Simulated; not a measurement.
# Cr2C: equation of state with LDA

The system is Cr2C.

```
Cr C
1.0
     2.81554    0.00000    0.00000
    -1.40777    2.43833    0.00000
     0.00000    0.00000    4.23092
Cr C
2 1
Direct
  0.33333 0.66667 0.75329
  0.66667 0.33333 0.24671
  0.00000 0.00000 0.50000
```

The cell comes from a database or a generator and needn't be the stable form of this composition.

```
Program             : unnamed code
Task                : equation of state
Functional          : LDA
Potentials or basis : built-in PAW
Cutoff              : 420 eV
Density cutoff      : 1680 eV
k mesh              : 11 × 11 × 6
Occupations         : fermi-dirac, width 0.05 eV
Spin                : collinear spin, ferromagnetic start
Starting moments    : [3.0, 3.0, 0.0] μB
```

* Equilibrium volume: 9.30 Å³/atom
* Bulk modulus at fixed shape and positions: 331 GPa
* Pressure derivative of the bulk modulus: 4.2

Energy against volume, from the lowest point:
```tsv
volume (Å³/atom)	energy (meV/atom)
9.101	4.61
9.295	0.00
9.488	3.72
9.682	14.99
9.876	32.97
10.069	57.02
10.263	86.50
```

All runs of the series together: 41 s on 2 threads of Arm Neoverse V2, with other jobs on the host.

Caveat: the cell was scaled at fixed shape and fractional positions, which overstates the stiffness of a crystal with free parameters, most of all of layers and chains.
